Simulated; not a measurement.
Energy landscape near a TiRh structure

Computed with an electronic-structure code, DFT PBEsol, scalar-relativistic, plane waves, PAW.

Cutoff 420 eV; k points 12×12×12 on the computed 2-atom cell (Γ-centred); Gaussian smearing, width 0.10 eV; no spin polarisation.

Reference cell:

```xyz
2
Lattice="3.1152 0.0000 0.0000 0.0000 3.1152 0.0000 0.0000 0.0000 3.1152" Properties=species:S:1:pos:R:3 pbc="T T T"
Ti    1.5576    1.5576    1.5576
Rh    0.0000    0.0000    0.0000
```

Each variant moves atoms of this cell by the vectors given, if any (Å), and then applies a symmetric strain (tensor components, Cartesian axes). The reference cell isn't relaxed at this level. Energies are per atom at zero smearing, counted from the lowest variant. Pressure is positive in compression.

1. strain (xx yy zz yz xz xy, %) -3.96 -3.96 -3.96 -6.00 -6.00 6.00
2. strain (xx yy zz yz xz xy, %) 0.64 3.46 3.82 1.56 0.43 1.01; moves: Ti1 (0.232, 0.053, 0.075); Rh2 (-0.232, -0.053, -0.075)
3. strain (xx yy zz yz xz xy, %) -1.03 1.53 1.31 0.37 1.31 2.00; moves: Ti1 (0.056, -0.056, 0.062); Rh2 (-0.056, 0.056, -0.062)

| result | ΔE (meV/atom) | P (GPa) | largest force (eV/Å) |
| --- | --- | --- | --- |
| A | 175.0 | -9.24 | 1.06 |
| B | 0.0 | -8.64 | 0.70 |
| C | 148.0 | 26.69 | 0.00 |

**Question.** Which variant gave which result?

**Answer.** A is 2, B is 3, C is 1. The pressure falls as the cell grows: from the smallest volume to the largest the variants are 1, 3, 2.

Timing: 3 timed runs behind this (PBEsol single point; inputs of 2 atoms) took 2 to 18 s of wall time each, on one thread (processor not recorded). Launch command: `dft run input.yaml --threads 1 --pin off --max-ram 1331MiB --backend cpu --events-out ev --progress --plain --runs-dir out`. The program was a development build.
